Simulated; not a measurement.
## AlGaN$_{2}$ (P3m1), clamped-ion strain scan

The calculation used DFT LDA, scalar-relativistic, plane waves, PAW. Settings: plane waves to 420 eV, k-mesh 12×12×6 (Γ-centred), Gaussian smearing 0.05 eV. No spin polarisation. Energies are free energies at this smearing, counted from the undisturbed cell; pressure is positive in compression.

Reference structure (as given, not relaxed at this level; it stands at -5.0 GPa, and it needn't be the usual structure):

```
CELL_PARAMETERS angstrom
3.14528 0.00000 0.00000
-1.57264 2.72389 0.00000
0.00000 0.00000 5.09689
ATOMIC_POSITIONS crystal
Al 0.00000 0.00000 0.99926
Ga 0.66667 0.33333 0.49717
N 0.66667 0.33333 0.11180
N 0.00000 0.00000 0.62816
```

The cell is strained by ε times the Voigt pattern (0, 1, 0, 0, 0, 0) (xx, yy, zz, yz, xz, xy; engineering shear) with fractional coordinates fixed.

```
      ε  ΔE (meV/atom)
-0.1000          148.0
-0.0750           70.4
-0.0500           22.9
-0.0250            0.8
 0.0000            0.0
 0.0250           17.0
 0.0500           48.7
 0.0750           92.7
 0.0875          118.5
 0.1000          146.6
```

Q: Predict the gap on the mesh (eV) at each point.

A:
```
      ε  gap on the mesh (eV)
-0.1000                  3.07
-0.0750                  3.06
-0.0500                  3.03
-0.0250                  2.97
 0.0000                  2.89
 0.0250                  2.68
 0.0500                  2.44
 0.0750                  2.19
 0.0875                  2.07
 0.1000                  1.94
```

Timing: 10 of the runs behind this (LDA single point; inputs of 4 atoms) took 1.8 to 16 s of wall time each (median 13 s), on 1 to 2 threads of Intel Xeon 6975P-C (Granite Rapids) or Intel Xeon Platinum 8488C (Sapphire Rapids). Launch command of the longest: `dft run input.yaml --threads 1 --pin off --max-ram 2560MiB --backend cpu --events-out ev --progress --plain --runs-dir out`. The hosts were shared with other jobs. The program was a development build.
